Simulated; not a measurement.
Density of states of ScPt (Pm-3m, a = 3.260 Å, b = 3.260 Å, c = 3.260 Å, α = 90.00°, β = 90.00°, γ = 90.00°), in states per eV and primitive cell, averaged over bins of 0.4 eV. Level of theory: DFT PBEsol, scalar-relativistic, plane waves, PAW.

Plane waves to 420 eV, a k mesh through Γ of 14×14×14 on the computed 2-atom cell and Gaussian smearing (0.10 eV); no spin polarisation.

The cell is relaxed at this level. The states (both spins) are summed by tetrahedra on a 21×21×21 mesh at the self-consistent density. Energies are bin centres; the table starts no lower than −8 eV and ends at 6 eV, or lower where the solved bands end.

It is a metal at this level.

```csv
E − E_F (eV),total,Sc 3d,Pt 5d,Sc 4s,Pt 6s
-7.85,0.09,0.00,0.00,0.05,0.04
-7.45,0.15,0.00,0.00,0.07,0.07
-7.05,0.21,0.00,0.00,0.09,0.10
-6.65,0.29,0.01,0.01,0.11,0.13
-6.25,0.40,0.02,0.04,0.13,0.19
-5.85,0.69,0.06,0.15,0.15,0.31
-5.45,1.58,0.29,0.63,0.12,0.51
-5.05,2.00,0.32,1.34,0.12,0.19
-4.65,3.47,0.43,2.74,0.18,0.09
-4.25,3.50,0.40,2.86,0.10,0.08
-3.85,4.51,0.53,3.78,0.06,0.09
-3.45,4.35,0.42,3.74,0.03,0.11
-3.05,3.70,0.33,3.13,0.07,0.11
-2.65,2.16,0.22,1.69,0.10,0.09
-2.25,0.98,0.19,0.56,0.11,0.08
-1.85,0.89,0.19,0.48,0.10,0.07
-1.45,0.76,0.24,0.31,0.07,0.09
-1.05,0.60,0.17,0.28,0.02,0.10
-0.65,0.97,0.36,0.34,0.09,0.10
-0.25,1.04,0.45,0.27,0.11,0.06
0.15,1.46,0.80,0.28,0.13,0.05
0.55,1.81,1.21,0.29,0.10,0.04
0.95,2.75,2.06,0.38,0.05,0.04
1.35,3.47,2.78,0.37,0.03,0.08
1.75,2.28,1.99,0.16,0.04,0.02
2.15,1.95,1.71,0.13,0.03,0.02
2.55,1.28,1.08,0.10,0.03,0.02
2.95,2.71,2.38,0.22,0.04,0.02
3.35,3.26,2.81,0.30,0.05,0.04
3.75,0.83,0.62,0.05,0.04,0.04
4.15,1.44,0.79,0.04,0.32,0.09
4.55,1.10,0.46,0.04,0.20,0.13
4.95,0.98,0.32,0.03,0.14,0.17
```

The columns after the total are the main Löwdin projections on the occupied valence shells of the potentials; 1 other is left out. The rest of the total lies in those, in shells that are empty in the free atom, which aren't projected, and between the atoms.

Spin-orbit coupling is left out, which matters for the bands of heavy elements.

Cost: 1 run of about 0.35 core-minutes, on Arm Neoverse V1 (shared hosts).